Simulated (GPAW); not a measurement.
# BN (F-43m) in GPAW: notebook

Aim: see how the results for BN move with the level of theory and the settings. Levels: PBE, LDA. Tasks: single point, relaxation of cell and atoms.

Program: GPAW 26.7.0. These are calculated values, not measurements. Logs are shortened: lines on timing, memory, paths and dates and some standing lists are left out, and cuts for length are marked. The log counts tension as positive stress, the text compression.

### Step 1. The structure

It takes space group F-43m (No. 216, cubic). The conventional cell has a = 3.626 Å, b = 3.626 Å, c = 3.626 Å, α = 90.00°, β = 90.00°, γ = 90.00°. N (site symmetry -43m) is surrounded by 4 B at 1.57 Å. Around B (site symmetry -43m) lie 4 N at 1.57 Å.

The cell is a database's computed one.

### Step 2. Single point, PBE

run.py

```python
from ase.dft.bandgap import bandgap
from ase.io import read, write
from ase.units import GPa
from gpaw import GPAW, PW

atoms = read('BN.xyz')

calc = GPAW(mode=PW(800),
            xc='PBE',
            kpts={'size': (13, 13, 13), 'gamma': True},
            occupations={'name': 'methfessel-paxton', 'order': 0, 'width': 0.011},
            nbands=11,
            convergence={'density': 1e-05, 'energy': 1e-05},
            maxiter=150,
            txt='gpaw.txt')
atoms.calc = calc
energy = atoms.get_potential_energy()
forces = atoms.get_forces()
stress = atoms.get_stress()
calc.write('gs.gpw')
write('result.traj', atoms)
print(f'Energy: {energy:.6f} eV')
print('Forces (eV/A):')
print(forces.round(4))
print('Stress (GPa):', (stress / GPa).round(3))
print('Fermi level:', round(calc.get_fermi_level(), 4), 'eV')
print(f'Gap: {bandgap(calc)[0]:.4f} eV, direct: {bandgap(calc, direct=True)[0]:.4f} eV')
```

BN.xyz

```xyz
2
Lattice="0.0000000000 1.8130010000 1.8130010000 1.8130010000 0.0000000000 1.8130010000 1.8130010000 1.8130010000 0.0000000000" Properties=species:S:1:pos:R:3 pbc="T T T"
N      0.9065005000      0.9065005000      0.9065005000
B      0.0000000000      0.0000000000      0.0000000000
```

Potentials or basis: GPAW PAW data sets (gpaw-data 1.2.1), pw.

Command:

```
> OMP_NUM_THREADS=1 python run.py
```

gpaw.txt:

```text
__  _  _
 | _ |_)|_||  |
 |__||  | ||/\| - 26.7.0

Input parameters:
  mode=PW(ecut=800.0),
  convergence={'density': 1e-05, 'energy': 1e-05},
  kpts=MonkhorstPack(size=(13, 13, 13), gamma=True),
  maxiter=150,
  nbands=11,
  occupations=Occupations(name='methfessel-paxton', order=0, width=0.011),
  xc=XC(name='PBE')

Diagonalizing LCAO Hamiltonian
Converting LCAO to pw mode

          N
       B

Atoms  # Å, Bohr magnetons
|   | symbol |        x |        y |        z |    initial magnetic moments |
|---|--------|----------|----------|----------|-----------------------------|
| 0 |      N | 0.906501 | 0.906501 | 0.906501 | ( 0.0000,  0.0000,  0.0000) |
| 1 |      B | 0.000000 | 0.000000 | 0.000000 | ( 0.0000,  0.0000,  0.0000) |

Unit cell  # Å
| periodic |        x |        y |        z |  lengths |    angles |
|----------|----------|----------|----------|----------|-----------|
|      yes | 0.000000 | 1.813001 | 1.813001 | 2.563971 | 60.000000 |
|      yes | 1.813001 | 0.000000 | 1.813001 | 2.563971 | 60.000000 |
|      yes | 1.813001 | 1.813001 | 0.000000 | 2.563971 | 60.000000 |

Number of symmetries: 24
Symmetry operations  # r_c * U_cc + t_c -> r_c
|    | kind |            matrix            |
|----|------|------------------------------|
|  0 |  E   |  1, 0, 0,  0, 1, 0,  0, 0, 1 |
|  1 |  σ   |  1, 0, 0,  0, 0, 1,  0, 1, 0 |
|  2 |  σ   |  1, 0,-1,  0, 1,-1,  0, 0,-1 |
|  3 |  C3  |  1, 0,-1,  0, 0,-1,  0, 1,-1 |
|  4 |  C3  |  1,-1, 0,  0,-1, 1,  0,-1, 0 |
|  5 |  σ   |  1,-1, 0,  0,-1, 0,  0,-1, 1 |
|  6 |  σ   |  0, 1, 0,  1, 0, 0,  0, 0, 1 |
|  7 |  C3  |  0, 1, 0,  0, 0, 1,  1, 0, 0 |
|  8 |  C2  |  0, 1,-1,  1, 0,-1,  0, 0,-1 |
|  9 |  S4  |  0, 1,-1,  0, 0,-1,  1, 0,-1 |
| 10 |  C3  |  0, 0, 1,  1, 0, 0,  0, 1, 0 |
| 11 |  σ   |  0, 0, 1,  0, 1, 0,  1, 0, 0 |
| 12 |  S4  |  0, 0,-1,  1, 0,-1,  0, 1,-1 |
| 13 |  C3  |  0, 0,-1,  0, 1,-1,  1, 0,-1 |
| 14 |  S4  |  0,-1, 1,  1,-1, 0,  0,-1, 0 |
| 15 |  C2  |  0,-1, 1,  0,-1, 0,  1,-1, 0 |
| 16 |  C3  |  0,-1, 0,  1,-1, 0,  0,-1, 1 |
| 17 |  S4  |  0,-1, 0,  0,-1, 1,  1,-1, 0 |
| 18 |  S4  | -1, 1, 0, -1, 0, 1, -1, 0, 0 |
| 19 |  C3  | -1, 1, 0, -1, 0, 0, -1, 0, 1 |
| 20 |  C3  | -1, 0, 1, -1, 1, 0, -1, 0, 0 |
| 21 |  S4  | -1, 0, 1, -1, 0, 0, -1, 1, 0 |
| 22 |  σ   | -1, 0, 0, -1, 1, 0, -1, 0, 1 |
| 23 |  C2  | -1, 0, 0, -1, 0, 1, -1, 1, 0 |

BZ-sampling:
  Number of BZ points: 2197
  Number of IBZ points: 84

  Monkhorst-Pack size: [13, 13, 13]
  Monkhorst-Pack shift: [0, 0, 0]

K-points  # in reciprocal-cell coordinates
|     |                                coordinates |     weight |
|-----|--------------------------------------------|------------|
|   0 | (  0.00000000,   0.00000000,   0.00000000) | 0.00045517 |
|   1 | (  0.07692308,   0.07692308,   0.00000000) | 0.00273100 |
|   2 | (  0.07692308,   0.07692308,   0.07692308) | 0.00364133 |
|   3 | (  0.15384615,   0.07692308,   0.07692308) | 0.00546199 |
|   4 | (  0.15384615,   0.15384615,   0.00000000) | 0.00273100 |
|   5 | (  0.15384615,   0.15384615,   0.07692308) | 0.01092399 |
|   6 | (  0.15384615,   0.15384615,   0.15384615) | 0.00364133 |
|   7 | (  0.23076923,   0.15384615,   0.07692308) | 0.01092399 |
|   8 | (  0.23076923,   0.15384615,   0.15384615) | 0.01092399 |
|   9 | (  0.23076923,   0.23076923,   0.00000000) | 0.00273100 |
| ... |                                            |            |
|  83 | (  0.46153846,   0.46153846,   0.46153846) | 0.00364133 |

Plane wave coefficients: 623
Cutoff: 800.0 eV

Spin-components: 1 (collinear spins)
Bands:           11
Projectors:      10
Spin-degeneracy: 2
Datatype:        complex128

Parallelization:
  kpt:    1
  domain: 1
  band:   1

Density:
  Valence electrons: 8.0
  Components: 1
  Grid points: [18 18 18]
  Charge: 0.0  # |e|

Potential:
  Grid points: [18 18 18]

species:
  N:
    name:    Nitrogen
    Z:       7.0
    valence: 5
    core:    2
    charge:  0.0  # [|e|]
    compensation charges:
      type: gauss
      rc: 0.18  # [Å]
      lmax: 2
    cutoffs:
      filter: 1.11  # [Å]
      core: 0.96  # [Å]
    projectors
    | kind |    occ | energy [eV] | rcut [Å] |
    |------|--------|-------------|----------|
    |   2s |  2.000 |     -18.583 |    0.603 |
    |   2p |  3.000 |      -7.089 |    0.529 |
    |    s |        |       8.629 |    0.603 |
    |    p |        |      20.123 |    0.529 |
    |    d |        |       0.000 |    0.577 |

    Using partial waves for N as LCAO basis

  B:
    name:    Boron
    Z:       5.0
    valence: 3
    core:    2
    charge:  0.0  # [|e|]
    compensation charges:
      type: gauss
      rc: 0.20  # [Å]
      lmax: 2
    cutoffs:
      filter: 1.14  # [Å]
      core: 1.38  # [Å]
    projectors
    | kind |    occ | energy [eV] | rcut [Å] |
    |------|--------|-------------|----------|
    |   2s |  2.000 |      -9.443 |    0.635 |
    |   2p |  1.000 |      -3.606 |    0.635 |
    |    s |        |      17.768 |    0.635 |
    |    p |        |      23.605 |    0.635 |
    |    d |        |       0.000 |    0.635 |

    Using partial waves for B as LCAO basis

Reference energy: -2151.211071  # eV

eigensolver:
  PPCG
  Converge bands: occupied
  niter=2

density mixing:
  MSR1-Mixer
  Pratt-step length: 0.05
  Maximum mixing coefficient: 0.75
  Old densities: 10
  SVD Regularization: 0.005
  Good broyden scale: 1.0
  Trust region scale: 1.0
  Backstep threshold: 4.0
  History deletion threshold: 6.0
  Fourier metric: weight=20.0, sigma=0.015

occupation numbers:
  Methfessel-Paxton:
    width: 0.0110  # eV
    order: 0

poisson solver:
  ecut: 6400.0  # eV

xc functional:
  name: PBE with 2 nearest neighbor stencil

convergence criteria:
- Maximum integral of absolute [dens]ity change: 1e-05 electrons / valence electron
- Maximum [total energy] change in last 3 cyles: 1e-05 eV / valence electron
- Maximum integral of absolute [eigenst]ate change: 4e-08 eV^2 / valence electron
maximum number of iterations: 150

SCF iterations
|iter     | |      energy | eigst |  dens |
|---------|-|-------------|-------|-------|
|iter:   1| |  -18.328310 | +0.10 |       |
|iter:   2| |  -18.154821 | -2.09 | -0.74 |
|iter:   3| |  -17.511374 | -1.38 | -0.78 |
|iter:   4| |  -17.503949 | -2.90 | -1.38 |
|iter:   5| |  -17.503674 | -3.46 | -1.83 |
|iter:   6| |  -17.503741 | -5.34 | -2.58 |
|iter:   7| |  -17.503741c| -7.03 | -3.56 |
|iter:   8| |  -17.503741c| -8.72c| -4.32 |
|iter:   9| |  -17.503741c| -8.75c| -5.39c|

Converged in 9 steps
Energy contributions relative to reference atoms: (reference = -2151.211071)

Energy contributions:
  Kinetic:          15.731802
  Coulomb:         -15.158113
  Zero:              0.099222
  External:          0.000000
  Xc:              -18.176652
  Entropy:           0.000000
  Spinorbit:         0.000000
  ----------------------------
  Free energy:     -17.503741
  Extrapolated:    -17.503741

dipole moment: (-7.306944, -7.306944, -7.306944)  # |e|*Ang

Fermi level: 12.190
Eigenvalues  # (at kpt = [0.000, 0.000, 0.000])
| band index |      eig [eV] | occ [0-2] |
|------------|---------------|-----------|
|          0 |       -10.173 |     2.000 |
|          1 |         9.950 |     2.000 |
|          2 |         9.950 |     2.000 |
|          3 |         9.950 |     2.000 |
|          4 |        18.736 |     0.000 |
|          5 |        18.736 |     0.000 |
|          6 |        18.736 |     0.000 |
|          7 |        20.166 |     0.000 |
|          8 |        34.537 |     0.000 |
|          9 |        37.639 |     0.000 |
|         10 |        38.108 |     0.000 |

Gap: 4.534 eV
Transition (v -> c):
  (s=0, k=0, n=3, [0.00, 0.00, 0.00]) -> (s=0, k=77, n=4, [0.46, 0.46, 0.00])
Direct/indirect transitions are different
Direct gap: 8.787 eV
Transition at: (s=0, k=0, n=3, [0.00, 0.00, 0.00])

Forces  # eV/Ang
|        x |        y |        z |
|----------|----------|----------|
| -0.00000 | -0.00000 | -0.00000 |  # N    0
|  0.00000 | -0.00000 | -0.00000 |  # B    1

Stress tensor  # eV/Ang^3
|        x |        y |        z |
|----------|----------|----------|
| 0.009999 | 0.000000 | 0.000000 |
| 0.000000 | 0.009999 | 0.000000 |
| 0.000000 | 0.000000 | 0.009999 |

# Writing to gs.gpw (mode='')
```

Run time: 15 s. Hardware: 1 thread of Arm Neoverse V1, shared host; peak memory 0.14 GiB.

What came out:

- Free energy: -17.5037 eV
- Pressure: -1.6 GPa
- Band gap on the k mesh: 4.53 eV, indirect (least direct gap 8.79 eV)

Levels at points of the mesh, in eV from the valence-band top:
```csv
k point,band 1,band 2,band 3,band 4,band 5,band 6,band 7
"(0.00, 0.00, 0.00)",-20.12,0.00,0.00,0.00,8.79,8.79,8.79
```

Caveat: an odd mesh through Γ misses points on the zone boundary, where band edges often lie.

### Step 3. Relaxation of cell and atoms, PBE

run.py

```python
from ase.filters import FrechetCellFilter
from ase.io import read, write
from ase.optimize import BFGS
from gpaw import GPAW, PW

atoms = read('BN.xyz')

calc = GPAW(mode=PW(800),
            xc='PBE',
            kpts={'size': (13, 13, 13), 'gamma': True},
            occupations={'name': 'fermi-dirac', 'width': 0.05},
            nbands=11,
            convergence={'density': 1e-05, 'forces': 0.0001},
            maxiter=150,
            txt='gpaw.txt')
atoms.calc = calc
opt = BFGS(FrechetCellFilter(atoms), trajectory='relax.traj', logfile='-')
done = opt.run(fmax=0.02, steps=100)
calc.write('gs.gpw')
write('result.traj', atoms)
print('Converged:', done)
print('Cell:', atoms.cell.cellpar().round(4))
print('Volume:', round(atoms.get_volume(), 4))
print(atoms.get_scaled_positions().round(5))
```

BN.xyz is that of step 2.

Potentials or basis: GPAW PAW data sets (gpaw-data 1.2.1), pw.

Command:

```
> OMP_NUM_THREADS=1 python run.py
```

Run time: 38 s. Hardware: 1 thread of Arm Neoverse V1, shared host; peak memory 0.17 GiB.

It converged, with:

```
Free energy                            : -17.5036 eV
Relaxed volume                         : 5.93 Å³/atom
Relaxed cell                           : a = 2.560 Å, b = 2.560 Å, c = 2.560 Å, α = 60.00°, β = 60.00°, γ = 60.00°
Space group after relaxing (to 0.05 Å) : F-43m (No. 216)
Energy gained by relaxing              : -0.1 meV/atom
Ionic steps                            : 3
Pressure after relaxing                : 0.0 GPa
Band gap on the k mesh                 : 4.54 eV, indirect (least direct gap 8.81 eV)
```

Step by step:
| step | energy change (eV) | largest force (eV/Å) | pressure (GPa) | volume (Å³) |
| --- | --- | --- | --- | --- |
| 1 | 0.0000 | 0.0000 | -1.60 | 11.92 |
| 2 | 0.0000 | 0.0000 | -1.13 | 11.90 |
| 3 | 0.0001 | 0.0000 | 0.01 | 11.87 |

Final structure:
```
CELL_PARAMETERS angstrom
0.00000 1.81040 1.81040
1.81040 0.00000 1.81040
1.81040 1.81040 0.00000
ATOMIC_POSITIONS crystal
N 0.25000 0.25000 0.25000
B 0.00000 0.00000 0.00000
```

Levels at points of the mesh, in eV from the valence-band top:
```
           k point  band 2  band 3  band 4  band 5  band 6  band 7
(0.00, 0.00, 0.00)    0.00    0.00    0.00    8.81    8.81    8.81
```

Caveat: the real-space grid changes only in steps as the cell moves; an odd mesh through Γ misses points on the zone boundary, where band edges often lie. A hybrid or GW would open this gap; PBE tends to underestimate it.

### Step 4. Relaxation of cell and atoms, LDA, target pressure 10 GPa, at which the enthalpy is minimised

run.py

```python
from ase import Atoms
from ase.filters import FrechetCellFilter
from ase.io import write
from ase.optimize import BFGS
from ase.units import GPa
from gpaw import GPAW, PW

atoms = Atoms(['N', 'B'],
              cell=[[0.0, 1.813001, 1.813001],
                    [1.813001, 0.0, 1.813001],
                    [1.813001, 1.813001, 0.0]],
              scaled_positions=[[0.25, 0.25, 0.25],
                                [0.0, 0.0, 0.0]],
              pbc=True)

calc = GPAW(mode=PW(800),
            xc='LDA',
            kpts={'size': (13, 13, 13), 'gamma': True},
            occupations={'name': 'fermi-dirac', 'width': 0.05},
            nbands=11,
            convergence={'density': 1e-05, 'forces': 0.0001},
            maxiter=150,
            txt='gpaw.txt')
atoms.calc = calc
opt = BFGS(FrechetCellFilter(atoms, scalar_pressure=10 * GPa), trajectory='relax.traj', logfile='-')
done = opt.run(fmax=0.05, steps=100)
calc.write('gs.gpw')
write('result.traj', atoms)
print('Converged:', done)
print('Cell:', atoms.cell.cellpar().round(4))
print('Volume:', round(atoms.get_volume(), 4))
print(atoms.get_scaled_positions().round(5))
```

Potentials or basis: the program's PAW data sets (release 1.2.1) made for this functional, pw.

Command:

```
> OMP_NUM_THREADS=1 python run.py
```

Run time: 40 s. Hardware: 1 thread of Arm Neoverse V1, shared host; peak memory 0.17 GiB.

It converged, with:

```
Free energy                                            : -19.4819 eV
Relaxed volume                                         : 5.57 Å³/atom
Relaxed cell                                           : a = 2.508 Å, b = 2.508 Å, c = 2.508 Å, α = 60.00°, β = 60.00°, γ = 60.00°
Space group after relaxing (to 0.05 Å)                 : F-43m (No. 216)
Energy change on relaxing (the enthalpy is what falls) : -3.4 meV/atom
Ionic steps                                            : 3
Pressure after relaxing                                : 11.0 GPa
Band gap on the k mesh                                 : 4.50 eV, indirect (least direct gap 8.97 eV)
```

Step by step:
```csv
step,energy change (eV),largest force (eV/Å),pressure (GPa),volume (Å³)
1,0.0000,0.0000,-15.48,11.92
2,-0.0157,0.0000,-8.09,11.68
3,-0.0069,0.0000,11.01,11.15
```

Final structure:
```xyz
2
Lattice="0.0000 1.7731 1.7731 1.7731 0.0000 1.7731 1.7731 1.7731 0.0000" Properties=species:S:1:pos:R:3 pbc="T T T"
N     0.8866    0.8866    0.8866
B     0.0000    0.0000    0.0000
```

Levels at points of the mesh, in eV from the valence-band top:
```tsv
k point	band 2	band 3	band 4	band 5	band 6	band 7
(0.00, 0.00, 0.00)	0.00	0.00	0.00	8.97	8.97	8.97
```

Caveat: the real-space grid changes only in steps as the cell moves; an odd mesh through Γ misses points on the zone boundary, where band edges often lie.

### Step 5. Overview

```tsv
task	level	potentials or basis	cell	smearing	optimizer	fmax	max steps	convergence	target pressure	gap on the mesh (eV)	pressure (GPa)
single point	PBE	GPAW PAW data sets (gpaw-data 1.2.1), pw	as given	gaussian 0.011 eV	-	-	-	-	-	4.53	-1.6
relaxation of cell and atoms	PBE	GPAW PAW data sets (gpaw-data 1.2.1), pw	relaxed	fermi-dirac 0.05 eV	BFGS	0.02 eV/Å	100	density=1e-05 forces=0.0001	-	4.54	0.0
relaxation of cell and atoms	LDA	the program's PAW data sets (release 1.2.1) made for this functional, pw	relaxed to 10 GPa	fermi-dirac 0.05 eV	BFGS	0.05 eV/Å	100	density=1e-05 forces=0.0001	10 GPa	4.50	11.0
```

Alike in all rows: no spin polarisation; k mesh 13 × 13 × 13; cutoff (eV) 800.

Caveats: an odd mesh through Γ misses points on the zone boundary, where band edges often lie; the real-space grid changes only in steps as the cell moves (some runs).

Total energies depend on the potentials used, so only differences within one code and one set of settings carry meaning.

### Step 6. Against experiment

Step 2. The gap isn't set beside the measured one, since this odd mesh misses points on the zone boundary.
